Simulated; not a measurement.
Theory: DFT PBE, scalar-relativistic, plane waves, PAW. Settings: cutoff 420 eV, Γ-centred meshes spaced at most about 0.3 Å⁻¹, and about 0.25 Å⁻¹ or finer for metals (2π included), Gaussian smearing. No spin polarisation.

Temperature and zero-point effects are left out.

Two relaxed structures of LaSi2Ir2:

A. Space group I4/mmm (No. 139), tetragonal, a = 4.140 Å, c = 10.376 Å. La has 8 Si at 3.21 Å, 8 Ir at 3.32 Å and 2 Si at 3.86 Å; around Si lie 4 Ir at 2.43 Å, 1 Si at 2.65 Å and 4 La at 3.21 Å; Ir is surrounded by 4 Si at 2.43 Å, 4 Ir at 2.93 Å and 4 La at 3.32 Å.

B. Space group P4/nmm (No. 129), tetragonal, a = 4.219 Å, c = 10.008 Å. Around La lie 8 Ir at 3.21–3.32 Å, 8 Si at 3.22–3.25 Å, 1 Ir at 3.70 Å and 1 Si at 3.85 Å; around Si on a site of symmetry 4mm lie 5 Ir at 2.46–2.47 Å and 4 La at 3.25 Å; Si on a site of symmetry -4m2 has 4 Ir at 2.46 Å, 4 Si at 2.98 Å and 4 La at 3.22 Å; Ir on a site of symmetry 4mm has 5 Si at 2.46 Å, 4 La at 3.21 Å and 1 La at 3.70 Å; around Ir on a site of symmetry -4m2 lie 4 Si at 2.47 Å, 4 Ir at 2.98 Å and 4 La at 3.32 Å.

Task: Which form is favoured at zero pressure, and by what margin per atom?

Result: A is lower, by 16 meV/atom. A has the ThCr2Si2 type, space group I4/mmm (No. 139), 17.8 Å³/atom and no gap on its mesh; B has space group P4/nmm (No. 129), 17.8 Å³/atom and no gap. Counting Si atoms around Ir and La (those within 1.25 times the shortest such distance or 1.15 times the sum of covalent radii; a plus sign parts nearer from farther groups; a slash parts the counts of unlike sites), A has La 8+2, Ir 4 and B has La 8+1, Ir 4/5. Origin: A, reached from a cell as deposited in COD, among other starts; B, invented.

For metals, differences of a few meV/atom aren't resolved. Spin–orbit coupling, which can matter for Ir, is left out. Cells relaxed within their symmetry can be saddle points.
